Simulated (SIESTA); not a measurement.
Runs of SIESTA 5.4.2 on DyN. It takes space group Fm-3m (No. 225, cubic). Conventional cell: a = 4.905 Å, b = 4.905 Å, c = 4.905 Å, α = 90.00°, β = 90.00°, γ = 90.00°. Dy (site symmetry m-3m) has 6 N at 2.45 Å as nearest neighbours. Around N (site symmetry m-3m) lie 6 Dy at 2.45 Å. 

| task | level | potentials or basis | cell | gap on the mesh (eV) | pressure (GPa) | moment (μB) |
| --- | --- | --- | --- | --- | --- | --- |
| band structure | BLYP | PseudoDojo 0.4 standard with PseudoDojo 3+ lanthanides (4f in the core) (PBE files), DZP (energy shift 0.003 Ry; two zetas on semicore shells) | as given | (a) | 6.2 | 0.00 |
| single point | PBEsol | PseudoDojo 0.4 standard with PseudoDojo 3+ lanthanides (4f in the core) (PBE and PBEsol files), DZP (energy shift 0.003 Ry; two zetas on semicore shells) | as given | none | -4.4 | 0.00 |
| band structure | vdW-DF-cx | PseudoDojo 0.4 standard with PseudoDojo 3+ lanthanides (4f in the core) (PBE files), DZP (energy shift 0.003 Ry; two zetas on semicore shells) | as given | none | (b) | 0.00 |
| single point | PBEsol | PseudoDojo 0.4 standard with PseudoDojo 3+ lanthanides (4f in the core) (PBE and PBEsol files), DZP (energy shift 0.003 Ry; two zetas on semicore shells) | atoms moved at random, drawn with an rms of 0.05 Å | 0.06 | -4.1 | 0.00 |
| band structure | AM05 | PseudoDojo 0.4 standard with PseudoDojo 3+ lanthanides (4f in the core) (PBEsol and PBE files), DZP (energy shift 0.003 Ry; two zetas on semicore shells) | as given | none | -4.2 | 0.00 |

Alike in all rows: spin collinear, ferromagnetic start; k mesh 9 × 9 × 9; smearing fermi-dirac 0.05 eV; grid cutoff 800 Ry; energy shift 0.003 Ry.

**Question.** Estimate the missing entries.

**Answer.** (a) 0.12; (b) -3.8.

Caveats: the magnetic or orbital state may not be the lowest; short orbitals over semicore shells can move pressures by several GPa; the potentials were made for another functional, which shifts forces and pressure; spin-orbit coupling is left out, which moves the levels of the heavy elements; the 4f electrons are frozen in the core as for a trivalent ion, so they carry no moment and show no levels; the basis of atomic orbitals isn't converged, which shifts pressures, moduli and gaps; an odd mesh through Γ misses points on the zone boundary, where band edges often lie (some runs).

A k mesh can miss the band edges, and the runs leave out spin-orbit coupling on Dy.

A gap of «none» marks a metal or a gap under the smearing width.

Wall time of the runs with 2 atoms in the input: PBEsol single point (2 runs), 2.2 min each; BLYP band structure, 2.7 min; AM05 band structure, 2.7 min; vdW-DF-cx band structure, 3.1 min. They ran on one thread of Arm Neoverse V1 or Arm Neoverse V2. Launch command of the longest: `siesta < DyN.fdf > DyN.out 2>&1`. Each time covers all that its run computed. The hosts were shared with other jobs.
